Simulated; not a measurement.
**K4Br2O from LDA upwards**

The starting cell, a database entry at a slightly rescaled volume:

```
K O Br
1.0
     0.00000    5.09896    0.00000
     5.09896    0.00000    0.00000
     2.54948    2.54948   -8.18956
K O Br
4 1 2
Direct
  0.50000 0.00000 0.00000
  0.00000 0.50000 0.00000
  0.15530 0.15530 0.68940
  0.84470 0.84470 0.31060
  0.00000 0.00000 0.00000
  0.35390 0.35390 0.29220
  0.64610 0.64610 0.70780
```

Atoms and cell were relaxed at zero pressure with plane-wave PAW DFT (one set of PAW datasets, made under PBE, for all functionals; 420 eV, r2SCAN 500 eV; 6×6×6 Γ-centred mesh, fermi-dirac occupations of width 0.020 eV; no spin polarisation, no spin-orbit coupling, no dispersion correction), keeping the symmetry (I4/mmm, No. 139).

Problem. How do the functionals compare?

Solution. The relaxed conventional cells:

```csv
functional,a (Å),c (Å),volume (Å³/atom),formation energy (eV/atom)
LDA,4.989,15.956,28.37,-1.565
PBEsol,5.119,16.376,30.66,-1.465
PBE,5.226,16.745,32.67,-1.462
r2SCAN,5.140,16.524,31.18,-1.646
```

LDA gives the smallest volume and PBE the largest, 15.2 % more, the usual order, since LDA overbinds and PBE's gradient terms loosen the lattice. PBEsol lies 8.0 % and r2SCAN 9.9 % over LDA. The formation energies span 0.18 eV an atom, lowest under r2SCAN.

Caveats: each relaxation keeps the start's symmetry, so a distorted cell may lie lower; computed cells are at 0 K with fixed nuclei; formation energies are at zero smearing against the elements' usual phases under the same functional, gases as free molecules, uncorrected.

Time and hardware: 5 timed runs behind this (inputs of 7 atoms) took 28 to 49 s of wall time each (median 39 s), on 2 threads of Intel Xeon 6975P-C (Granite Rapids). Launch command: `dft run input.yaml --threads 2 --pin off --max-ram 5632MiB --backend cpu --events-out ev --progress --plain --runs-dir out`. The hosts were shared, and the program was a development build.
